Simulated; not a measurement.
Relax this structure to zero stress and force, keeping its symmetry:

```yaml
crystal:
  lattice:
    - [4.13835, 0.00000, 0.00000]
    - [0.00000, 2.94319, 3.01312]
    - [0.00000, -2.94319, 3.01312]
  atoms:
    - { symbol: Zr, position: [0.50000, 0.50753, 0.50753] }
    - { symbol: Pb, position: [0.00000, 0.94781, 0.94781] }
    - { symbol: O, position: [0.50000, 0.56196, 0.03072] }
    - { symbol: O, position: [0.50000, 0.03072, 0.56196] }
    - { symbol: O, position: [0.00000, 0.55898, 0.55898] }
```

Method: DFT r2SCAN, scalar-relativistic, plane waves, PAW.

Cutoff 500 eV; k points 6×6×6 on the computed 5-atom cell (Γ-centred); Gaussian smearing, width 0.02 eV; no spin polarisation.

**Question.** What does it relax to?

**Answer.** The volume is unchanged to within 0.01 Å³/atom to 14.68 Å³/atom, and the energy changes by under 0.1 meV/atom. Final structure:
Space group Amm2 (No. 38). a = 4.135 Å, b = 5.894 Å, c = 6.022 Å, α = 90.00°, β = 90.00°, γ = 90.00°
```tsv
atom	site	symmetry	x	y	z
Zr	2b	mm2	0.5000	0.5000	0.0073
Pb	2a	mm2	0.0000	0.5000	0.4481
O	4e	m..	0.5000	0.7657	0.7963
O	2a	mm2	0.0000	0.5000	0.0590
```

Course of the relaxation (steps run on the plane waves of an earlier cell, and the basis is chosen afresh near the end, so energy and pressure can step there; trial steps that raised the energy were taken back; energies are free energies):

```tsv
step	largest force component (eV/Å)	P (GPa)	V (Å³/atom)
1	0.009	0.01	14.68
2	0.008	-0.03	14.68
3	0.003	0.00	14.68
4	0.003	0.00	14.68
```

Spin–orbit coupling is left out, which can shift energies with elements as heavy as these.

Cost: 1 run of about 1.6 core-minutes, on Arm Neoverse V1 (shared hosts).